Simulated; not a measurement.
Runs of the program on TiAs. The structure is hexagonal, space group P6_3/mmc (No. 194). Conventional cell: a = 3.680 Å, b = 3.680 Å, c = 6.024 Å, α = 90.00°, β = 90.00°, γ = 120.00°. As (site symmetry -6m2) is surrounded by 6 Ti at 2.60 Å. Ti (site symmetry -3m) is surrounded by 6 As at 2.60 Å. The cell is a database's computed one.

```csv
task,level,U,cell,cutoff (eV),basis error allowed,gap on the mesh (eV),pressure (GPa)
density of states,PBEsol+U,Ti d U = 6 eV,as given,244,0.002 eV/atom,none,6.3
density of states,PBEsol+U,Ti d U = 2 eV,as given,244,0.002 eV/atom,none,(a)
single point,PBEsol,-,as given,265,0.001 eV/atom,none,-3.5
density of states,PBEsol+U,Ti d U = 8 eV,as given,244,0.002 eV/atom,none,11.3
single point,PBEsol,-,"atoms moved at random, drawn with an rms of 0.05 Å",282,0.001 eV/atom,none,-2.9
density of states,PBEsol,-,as given,244,0.002 eV/atom,none,-3.5
density of states,PBEsol+U,Ti d U = 4 eV,as given,244,0.002 eV/atom,none,1.5
```

Alike in all rows: potentials or basis all-electron LAPW, scalar-relativistic; no spin polarisation; k mesh 8 × 8 × 5; smearing fermi-dirac 0.05 eV.

Q: Fill in the values left out.

A: (a) -1.6.

Caveats: U is the effective U less J, on atomic orbitals that reach past the spheres (some runs); U without spin polarisation on a metal has little footing (some runs); the U is typed as a test and isn't derived for this compound (some runs).

A k mesh can miss the band edges, and the runs leave out spin-orbit coupling on As.

A gap of «none» marks a metal or a gap under the smearing width.

Cost: 7 timed runs behind this (inputs of 4 atoms) took 12 s to 2.3 min of wall time each (median 16 s), on 2 threads of Arm Neoverse V1 or Arm Neoverse V2. Launch command: `dft run input.yaml --threads 2 --pin off --max-ram 8192MiB --backend cpu --events-out ev --progress --plain --runs-dir out`. The hosts were shared, and the program was a development build.
